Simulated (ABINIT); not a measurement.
# CuO (P4/mmm) in ABINIT: reference runs

How does CuO come out in PBE? The cell is run as given and disturbed.

Program: ABINIT 10.8.3 (patched build). These are calculated values, not measurements. Logs are shortened: lines on timing, memory, paths and dates and some standing lists are left out, and cuts for length are marked. The log counts tension as positive stress, the text compression.

## 1. Starting point

It takes space group P4/mmm (No. 123, tetragonal). Conventional cell: a = 4.161 Å, b = 4.161 Å, c = 3.888 Å, α = 90.00°, β = 90.00°, γ = 90.00°. Around Cu (site symmetry mmm) lie 4 O at 1.94 to 2.08 Å. Cu (site symmetry 4/mmm) has 6 O at 1.94 to 2.08 Å as nearest neighbours. Around O (site symmetry 4/mmm) lie 6 Cu at 1.94 to 2.08 Å. Around O (site symmetry mmm) lie 4 Cu at 1.94 to 2.08 Å.

Measurements of this composition are mostly on another form, of space group No. 15.

## 2. Single point, PBE

run.abi

```
pp_dirpath "./"
pseudos "Cu.GGA_PBE-JTH.xml, O.GGA_PBE-JTH.xml"

structure "poscar:POSCAR"
natom 6

ecut 26.0
pawecutdg 48.0
pawxcdev 0

kptopt 1
ngkpt 7 7 7
nshiftk 1
shiftk 0.0 0.0 0.0

ixc 11

nband 45
occopt 3
tsmear 0.00183747

nstep 100
tolvrs 1.0e-9

iomode 3
prtwf 0
prtden 0
prteig 0
prtebands 0
enunit 2
```

POSCAR

```
CuO
1.0
    4.1609370000      0.0000000000      0.0000000000
    0.0000000000      4.1609370000      0.0000000000
    0.0000000000      0.0000000000      3.8876430000
Cu O
3 3
Direct
    0.5000000000      0.0000000000      0.5000000000  Cu
    0.0000000000      0.5000000000      0.5000000000  Cu
    0.0000000000      0.0000000000      0.0000000000  Cu
    0.0000000000      0.0000000000      0.5000000000  O
    0.5000000000      0.0000000000      0.0000000000  O
    0.0000000000      0.5000000000      0.0000000000  O
```

Potentials or basis: JTH PAW PBE v2.0.

Started as:

```
$ mpirun --bind-to none -np 4 abinit run.abi > log 2>&1
```

run.abo:

```text
.Version 10.8.3 of ABINIT
 Symmetries : space group P4/m m m (#123); Bravais tP (primitive tetrag.)
================================================================================
 Values of the parameters that define the memory need of the present run
     intxc =       0    ionmov =       0      iscf =      17    lmnmax =      18
     lnmax =       6     mgfft =      40  mpssoang =       3    mqgrid =    3001
     natom =       6  nloc_mem =       2    nspden =       1   nspinor =       1
    nsppol =       1      nsym =      16    n1xccc =       1    ntypat =       2
    occopt =       3   xclevel =       2
       mpw =        2893          nfft =       57600          nkpt =          40
Pmy_natom=         2
 PAW method is used; the additional fine FFT grid is defined by:
   mgfftf=        50    nfftf =    120000
================================================================================
================================================================================

--------------------------------------------------------------------------------
------------- Echo of variables that govern the present computation ------------
--------------------------------------------------------------------------------
 -outvars: echo values of preprocessed input variables --------
            acell      1.0000000000E+00  1.0000000000E+00  1.0000000000E+00 Bohr
              amu      6.35460000E+01  1.59994000E+01
             ecut      2.60000000E+01 Hartree
           enunit           2
              ixc          11
         kptrlatt        7    0    0      0    7    0      0    0    7
          kptrlen      5.14260638E+01
            natom           6
            nband          45
            ngfft          40      40      36
          ngfftdg          50      50      48
             nkpt          40
            nstep         100
             nsym          16
           ntypat           2
           occopt           3
        pawecutdg      4.80000000E+01 Hartree
         pawxcdev           0
           prtden           0
        prtebands           0
           prteig           0
            prtwf           0
            rprim      7.8630313572E+00  0.0000000000E+00  0.0000000000E+00
                       0.0000000000E+00  7.8630313572E+00  0.0000000000E+00
                       0.0000000000E+00  0.0000000000E+00  7.3465805453E+00
          spgroup         123
           tolvrs      1.00000000E-09
           tsmear      1.83747000E-03 Hartree
            typat      1  1  1  2  2  2
           useylm           1
           xangst      2.0804685000E+00  0.0000000000E+00  1.9438215000E+00
                       0.0000000000E+00  2.0804685000E+00  1.9438215000E+00
                       0.0000000000E+00  0.0000000000E+00  0.0000000000E+00
                       0.0000000000E+00  0.0000000000E+00  1.9438215000E+00
                       2.0804685000E+00  0.0000000000E+00  0.0000000000E+00
                       0.0000000000E+00  2.0804685000E+00  0.0000000000E+00
            xcart      3.9315156786E+00  0.0000000000E+00  3.6732902727E+00
                       0.0000000000E+00  3.9315156786E+00  3.6732902727E+00
                       0.0000000000E+00  0.0000000000E+00  0.0000000000E+00
                       0.0000000000E+00  0.0000000000E+00  3.6732902727E+00
                       3.9315156786E+00  0.0000000000E+00  0.0000000000E+00
                       0.0000000000E+00  3.9315156786E+00  0.0000000000E+00
             xred      5.0000000000E-01  0.0000000000E+00  5.0000000000E-01
                       0.0000000000E+00  5.0000000000E-01  5.0000000000E-01
                       0.0000000000E+00  0.0000000000E+00  0.0000000000E+00
                       0.0000000000E+00  0.0000000000E+00  5.0000000000E-01
                       5.0000000000E-01  0.0000000000E+00  0.0000000000E+00
                       0.0000000000E+00  5.0000000000E-01  0.0000000000E+00
            znucl       29.00000    8.00000

================================================================================

 chkinp: Checking input parameters for consistency.

================================================================================
== DATASET  1 ==================================================================

--- !DatasetInfo
iteration_state: {dtset: 1, }
dimensions: {natom: 6, nkpt: 40, mband: 45, nsppol: 1, nspinor: 1, nspden: 1, mpw: 2893, }
cutoff_energies: {ecut:  26.0, pawecutdg:  48.0, }
[... 151 lines left out ...]
    1      2.08046850000000     0.00000000000000     1.94382150000000
    2      0.00000000000000     2.08046850000000     1.94382150000000
    3      0.00000000000000     0.00000000000000     0.00000000000000
    4      0.00000000000000     0.00000000000000     1.94382150000000
    5      2.08046850000000     0.00000000000000     0.00000000000000
    6      0.00000000000000     2.08046850000000     0.00000000000000

 cartesian forces (hartree/bohr) at end:
    1     -0.00000000000000    -0.00000000000000    -0.00000000000000
    2     -0.00000000000000    -0.00000000000000    -0.00000000000000
    3     -0.00000000000000    -0.00000000000000    -0.00000000000000
    4     -0.00000000000000    -0.00000000000000    -0.00000000000000
    5     -0.00000000000000    -0.00000000000000    -0.00000000000000
    6     -0.00000000000000    -0.00000000000000    -0.00000000000000
 frms,max,avg= 0.0000000E+00 0.0000000E+00   0.000E+00  0.000E+00  0.000E+00 h/b

 cartesian forces (eV/Angstrom) at end:
    1     -0.00000000000000    -0.00000000000000    -0.00000000000000
    2     -0.00000000000000    -0.00000000000000    -0.00000000000000
    3     -0.00000000000000    -0.00000000000000    -0.00000000000000
    4     -0.00000000000000    -0.00000000000000    -0.00000000000000
    5     -0.00000000000000    -0.00000000000000    -0.00000000000000
    6     -0.00000000000000    -0.00000000000000    -0.00000000000000
 frms,max,avg= 0.0000000E+00 0.0000000E+00   0.000E+00  0.000E+00  0.000E+00 e/A
 length scales=  1.000000000000  1.000000000000  1.000000000000 bohr
              =  0.529177210544  0.529177210544  0.529177210544 angstroms
 Fermi (or HOMO) energy (hartree) =   0.15157   Average Vxc (hartree)=  -0.39529
 Eigenvalues (hartree) for nkpt=  40  k points:
 kpt#   1, nband= 45, wtk=  0.00292, kpt=  0.0000  0.0000  0.0000 (reduced coord)
  -3.98869   -3.97021   -3.97017   -2.42453   -2.42077   -2.42077   -2.40889   -2.40885
  -2.40588   -2.40588   -2.39747   -2.39747   -0.57741   -0.50281   -0.48712   -0.06717
  -0.06149   -0.06149    0.03038    0.03038    0.03232    0.04236    0.04553    0.04569
   0.04845    0.04845    0.06558    0.06639    0.06859    0.07696    0.07696    0.08587
   0.08724    0.08724    0.09554    0.09732    0.09732    0.09765    0.10103    0.19868
   0.37364    0.42685    0.47373    0.47373    0.55937
      occupation numbers for kpt#   1
   2.00000    2.00000    2.00000    2.00000    2.00000    2.00000    2.00000    2.00000
   2.00000    2.00000    2.00000    2.00000    2.00000    2.00000    2.00000    2.00000
   2.00000    2.00000    2.00000    2.00000    2.00000    2.00000    2.00000    2.00000
   2.00000    2.00000    2.00000    2.00000    2.00000    2.00000    2.00000    2.00000
   2.00000    2.00000    2.00000    2.00000    2.00000    2.00000    2.00000    0.00000
   0.00000    0.00000    0.00000    0.00000    0.00000
 prteigrs : prtvol=0 or 1, do not print more k-points.

 Fermi (or HOMO) energy (eV) =   4.12454   Average Vxc (eV)= -10.75647
 Eigenvalues (   eV  ) for nkpt=  40  k points:
 kpt#   1, nband= 45, wtk=  0.00292, kpt=  0.0000  0.0000  0.0000 (reduced coord)
-108.53786 -108.03503 -108.03397  -65.97496  -65.87263  -65.87263  -65.54936  -65.54814
 -65.46744  -65.46744  -65.23850  -65.23850  -15.71201  -13.68215  -13.25521   -1.82792
  -1.67332   -1.67332    0.82670    0.82670    0.87957    1.15278    1.23899    1.24340
   1.31831    1.31831    1.78450    1.80665    1.86647    2.09407    2.09407    2.33666
   2.37399    2.37399    2.59975    2.64808    2.64808    2.65711    2.74927    5.40645
  10.16715   11.61512   12.89077   12.89077   15.22113
 prteigrs : prtvol=0 or 1, do not print more k-points.

--- !EnergyTerms
iteration_state     : {dtset: 1, }
comment             : Components of total free energy in Hartree
kinetic             :  5.52617643013565E+01
hartree             :  1.82294398824038E+02
xc                  : -1.68957885003501E+01
Ewald energy        : -3.41285070667025E+02
psp_core            :  2.07075943288721E+01
local_psp           : -4.49169517785053E+02
PAW spherical_terms : -9.30853293322624E+01
internal            : -6.42171948830424E+02
'-kT*entropy'       : -1.11167854174863E-03
total_energy        : -6.42173060508966E+02
total_energy_eV     : -1.74744191862732E+04
...

--- !EnergyTermsDC
iteration_state     : {dtset: 1, }
comment             : '"Double-counting" decomposition of free energy'
band_energy         : -6.83787876599787E+01
Ewald energy        : -3.41285070667025E+02
psp_core            :  2.07075943288721E+01
xc_dc               : -1.77313047280622E+02
PAW spherical_terms : -7.59026513455139E+01
internal            : -6.42171962624268E+02
'-kT*entropy'       : -1.11167854174863E-03
total_energy_dc     : -6.42173074302810E+02
total_energy_dc_eV  : -1.74744195616228E+04
...

--- !EnergyTermsWithPAWCore
iteration_state     : {dtset: 1, }
comment             : 'Components of total free energy, including PAW core contributions'
Total energy        : -5.19057895147201E+03
Total energy DC     : -5.19057896526585E+03
Total energy (eV)   : -1.41242848688764E+05
Total energy DC (eV): -1.41242849064114E+05
...

 Cartesian components of stress tensor (hartree/bohr^3)
  sigma(1 1)= -6.24736914E-05  sigma(3 2)=  0.00000000E+00
  sigma(2 2)= -6.24736914E-05  sigma(3 1)=  0.00000000E+00
  sigma(3 3)= -3.53995353E-05  sigma(2 1)=  0.00000000E+00

-Cartesian components of stress tensor (GPa)         [Pressure=  1.5725E+00 GPa]
- sigma(1 1)= -1.83803946E+00  sigma(3 2)=  0.00000000E+00
- sigma(2 2)= -1.83803946E+00  sigma(3 1)=  0.00000000E+00
- sigma(3 3)= -1.04149029E+00  sigma(2 1)=  0.00000000E+00

== END DATASET(S) ==============================================================
================================================================================

 -outvars: echo values of variables after computation  --------
            acell      1.0000000000E+00  1.0000000000E+00  1.0000000000E+00 Bohr
           etotal     -6.4217307430E+02
            fcart     -0.0000000000E+00 -0.0000000000E+00 -0.0000000000E+00
                      -0.0000000000E+00 -0.0000000000E+00 -0.0000000000E+00
                      -0.0000000000E+00 -0.0000000000E+00 -0.0000000000E+00
                      -0.0000000000E+00 -0.0000000000E+00 -0.0000000000E+00
                      -0.0000000000E+00 -0.0000000000E+00 -0.0000000000E+00
                      -0.0000000000E+00 -0.0000000000E+00 -0.0000000000E+00
            rprim      7.8630313572E+00  0.0000000000E+00  0.0000000000E+00
                       0.0000000000E+00  7.8630313572E+00  0.0000000000E+00
                       0.0000000000E+00  0.0000000000E+00  7.3465805453E+00
           strten     -6.2473691398E-05 -6.2473691398E-05 -3.5399535307E-05
                       0.0000000000E+00  0.0000000000E+00  0.0000000000E+00
           xangst      2.0804685000E+00  0.0000000000E+00  1.9438215000E+00
                       0.0000000000E+00  2.0804685000E+00  1.9438215000E+00
                       0.0000000000E+00  0.0000000000E+00  0.0000000000E+00
                       0.0000000000E+00  0.0000000000E+00  1.9438215000E+00
                       2.0804685000E+00  0.0000000000E+00  0.0000000000E+00
                       0.0000000000E+00  2.0804685000E+00  0.0000000000E+00
             xred      5.0000000000E-01  0.0000000000E+00  5.0000000000E-01
                       0.0000000000E+00  5.0000000000E-01  5.0000000000E-01
                       0.0000000000E+00  0.0000000000E+00  0.0000000000E+00
                       0.0000000000E+00  0.0000000000E+00  5.0000000000E-01
                       5.0000000000E-01  0.0000000000E+00  0.0000000000E+00
                       0.0000000000E+00  5.0000000000E-01  0.0000000000E+00
 Calculation completed.
```

It took 1.7 min on 4 MPI ranks of Arm Neoverse V1, shared host; peak memory 0.56 GiB.

Results:

| Item | Value |
| --- | --- |
| Free energy | -17474.4196 eV |
| Pressure | 1.6 GPa |
| Band gap on the k mesh | none (metal or under the smearing width) |
| Valence electrons inside the program's atomic spheres | Cu 17.29, 17.27; O 4.51, 4.47 |

Caveat: an odd number of electrons without spin polarisation forces a metal; a magnetic or distorted state may lie lower; the run has no spin polarisation; semilocal functionals often make such compounds metallic where correlation or magnetic order opens a gap, which also shifts bond lengths.

## 3. Single point, PBE (atoms moved at random, drawn with an rms of 0.05 Å)

run.abi

```
pp_dirpath "./"
pseudos "Cu.GGA_PBE-JTH.xml, O.GGA_PBE-JTH.xml"

acell 3*1.0
rprim
     7.8630313518     0.0000000000     0.0000000000
     0.0000000000     7.8630313518     0.0000000000
     0.0000000000     0.0000000000     7.3465805403
ntypat 2
znucl 29 8
natom 6
typat 1 1 1 2 2 2
xcart
     3.9679215111     0.0429714663     3.5929260256
    -0.0100332280     3.9276392015     3.6266982564
     0.0851566295    -0.0347781877     0.0006171128
     0.0271982254    -0.0406833242     3.6899523148
     3.9667184673    -0.0502840855    -0.0052968846
     0.0001336715     3.8985617115     0.0669934679
chkprim 0
chksymtnons 0
tolsym 1.0e-6

ecut 26.0
pawecutdg 48.0
pawxcdev 0

kptopt 1
ngkpt 7 7 7
nshiftk 1
shiftk 0.0 0.0 0.0

ixc 11

nband 45
occopt 3
tsmear 0.00183747

nstep 100
tolvrs 1.0e-9

iomode 3
prtwf 0
prtden 0
prteig 0
prtebands 0
enunit 1
```

Potentials or basis: JTH PAW PBE v2.0.

Started as:

```
$ mpirun --bind-to none -np 4 abinit run.abi > log 2>&1
```

Run time: 8.2 min. Hardware: 4 MPI ranks of Arm Neoverse V1, shared host; peak memory 0.92 GiB.

It converged, with:

* Free energy: -17474.3800 eV
* Pressure: 1.9 GPa
* Largest force: 0.793 eV/Å
* Band gap on the k mesh: none (metal or under the smearing width)
* Valence electrons inside the program's atomic spheres: Cu 17.29, 17.27; O 4.53, 4.49, 4.48

Forces in eV/Å, atoms in the order of the input:
```
Cu   0.016 -0.025  0.557
Cu  -0.014 -0.140  0.781
Cu  -0.190  0.011  0.007
O    0.034  0.105 -0.120
O    0.104  0.056 -0.456
O    0.050 -0.006 -0.768
```

Stress tensor (GPa, compression positive):
```
1.91 0.00 0.00
0.00 1.91 0.09
0.00 0.09 2.00
```

Levels at points of the mesh, in eV from the Fermi level:
```tsv
k point	band 36	band 37	band 38	band 39	band 40	band 41
(0.00, 0.00, 0.00)	-1.51	-1.41	-1.40	-1.34	1.28	6.04
```

Caveat: an odd number of electrons without spin polarisation forces a metal; a magnetic or distorted state may lie lower; the run has no spin polarisation; semilocal functionals often make such compounds metallic where correlation or magnetic order opens a gap, which also shifts bond lengths.
